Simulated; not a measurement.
43Ca NMR of the central transition in CaCrO4

Cell: a COD entry whose atoms were relaxed with PBE, the cell held.

Space group I4_1/amd:1 (No. 141); a = 7.2500, c = 6.3400 Å.

```csv
site,Wyckoff,site symmetry,x,y,z
Ca,4a,-4m2,0.0000,0.0000,0.0000
Cr,4b,-4m2,0.0000,0.0000,0.5000
O,16h,.m.,0.0000,0.1806,0.3410
```

One atom of each set is listed; the run and its k-mesh use a cell of 12 atoms with edges of 6.03, 6.03, 6.03 Å.

Level of theory: DFT, PBE, plane waves and PAW, scalar-relativistic, 420 eV cutoff, Γ-centred 4×4×4 k-points, Fermi–Dirac smearing 0.02 eV.

43Ca has I = 7/2 and Q = -40.80 mb (Pyykkö 2018); at 9.4 T its Larmor frequency is ν₀ = 27.0 MHz. Only the quadrupole interaction is simulated: positions count from each site's isotropic chemical shift, and J coupling is left out, as are shift anisotropy and dipolar coupling, which fast spinning averages.

Simulated pattern of one Ca site (fast magic-angle spinning, Gaussian broadening 0.009 kHz):

```tsv
offset (kHz)	height
-0.3637	0
-0.3493	4
-0.3350	6
-0.3206	6
-0.3063	6
-0.2919	7
-0.2776	7
-0.2632	7
-0.2489	7
-0.2345	8
-0.2202	81
-0.2058	73
-0.1915	53
-0.1771	47
-0.1628	44
-0.1484	43
-0.1341	43
-0.1197	45
-0.1054	48
-0.0910	53
-0.0767	64
-0.0623	100
-0.0480	87
-0.0336	0
```

(1) Which |C_Q| and η does the pattern imply?

Answers

(1) The pattern spans 0.301 kHz before broadening and its centre of gravity is at -0.141 kHz, which fixes P_Q; the places of the horns and steps fix η. That gives P_Q = 1.22 MHz, |C_Q| = 1.22 MHz and η = 0.00. The sign of C_Q can't be read from the pattern.

An axis of threefold or higher order runs through Ca, so V_zz lies along it and η is zero.

The database entry as given showed forces above 3 eV/Å or a pressure above 30 GPa, though relaxing it moves no atom far.

Run time: the run behind this (12 atoms in its input) took 34 s of wall time on one thread of Arm Neoverse V2. Command: `dft run input.yaml --threads 1 --pin off --max-ram 2560MiB --backend cpu --events-out ev --progress --plain --runs-dir out`. The host was shared, so the time is rough. The program was a development build.
